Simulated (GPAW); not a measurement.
A calculation with GPAW 26.7.0 of HfCo (cli, Cartesian positions):

File HfCo.xyz:

```xyz
2
Lattice="3.1640000000 0.0000000000 0.0000000000 0.0000000000 3.1640000000 0.0000000000 0.0000000000 0.0000000000 3.1640000000" Properties=species:S:1:pos:R:3 pbc="T T T"
Hf     1.5820000000      1.5820000000      1.5820000000
Co     0.0000000000      0.0000000000      0.0000000000
```

Potentials or basis: GPAW PAW data sets (gpaw-data 1.2.1), pw.

Command:

```console
$ OMP_NUM_THREADS=1 gpaw run HfCo.xyz -p 'mode=PW(600),xc=PBE,kpts={size:(8,8,8),gamma:True},occupations={name:fermi-dirac,width:0.05},nbands=23,convergence={density:1e-05,energy:1e-05},maxiter=150,txt=gpaw.txt' --properties efsMm -w gs.gpw --modify 'atoms.set_initial_magnetic_moments([0.0, 2.0])'
```

**Question.** Write the same calculation in another form: ASE script, structure typed inline.

**Answer.** As run:

The input run.py:

```python
from ase import Atoms
from ase.dft.bandgap import bandgap
from ase.io import write
from ase.units import Bohr, GPa
from gpaw import GPAW, PW
from gpaw.elf import elf_from_dft_calculation

atoms = Atoms(['Hf', 'Co'],
              cell=[[3.164, 0.0, 0.0],
                    [0.0, 3.164, 0.0],
                    [0.0, 0.0, 3.164]],
              scaled_positions=[[0.5, 0.5, 0.5],
                                [0.0, 0.0, 0.0]],
              pbc=True)
atoms.set_initial_magnetic_moments([0.0, 2.0])

calc = GPAW(mode=PW(600),
            xc='PBE',
            kpts={'size': (8, 8, 8), 'gamma': True},
            occupations={'name': 'fermi-dirac', 'width': 0.05},
            nbands=23,
            convergence={'density': 1e-05, 'energy': 1e-05},
            maxiter=150,
            txt='gpaw.txt')
atoms.calc = calc
energy = atoms.get_potential_energy()
forces = atoms.get_forces()
stress = atoms.get_stress()
calc.write('gs.gpw')
write('result.traj', atoms)
print(f'Energy: {energy:.6f} eV')
print('Forces (eV/A):')
print(forces.round(4))
print('Stress (GPa):', (stress / GPa).round(3))
print('Moments:', calc.get_magnetic_moments().round(3))
print('Fermi level:', round(calc.get_fermi_level(), 4), 'eV')
print(f'Gap: {bandgap(calc)[0]:.4f} eV, direct: {bandgap(calc, direct=True)[0]:.4f} eV')

# fields on the real-space grid
write('density.cube', atoms, data=calc.get_pseudo_density() * Bohr**3)
write('potential.cube', atoms, data=calc.get_electrostatic_potential())
write('spin.cube', atoms, data=(calc.get_pseudo_density(spin=0) - calc.get_pseudo_density(spin=1)) * Bohr**3)
write('elf.cube', atoms, data=elf_from_dft_calculation(calc).data)
```

Potentials or basis: GPAW PAW data sets (gpaw-data 1.2.1), pw.

Command:

```sh
$ OMP_NUM_THREADS=1 python run.py
```

Both were run:

|  | cli, Cartesian positions | ASE script, structure typed inline |
| --- | --- | --- |
| Pressure | 0.9 GPa | 0.9 GPa |
| Band gap on the k mesh | none (metal or under the smearing width) | none (metal or under the smearing width) |
| Net moment | 0.92 μB per cell | 0.92 μB per cell |
| Site moments | Hf -0.07; Co +1.04 μB | Hf -0.07; Co +1.04 μB |

Keys that steer only the numerical path or the files written may differ.

Of two timed runs behind this (PBE single point; inputs of 2 atoms), the shorter took 19 s of wall time and the longer 20 s, on one thread of AMD EPYC 9R45 (Zen 5). The hosts were shared with other jobs.
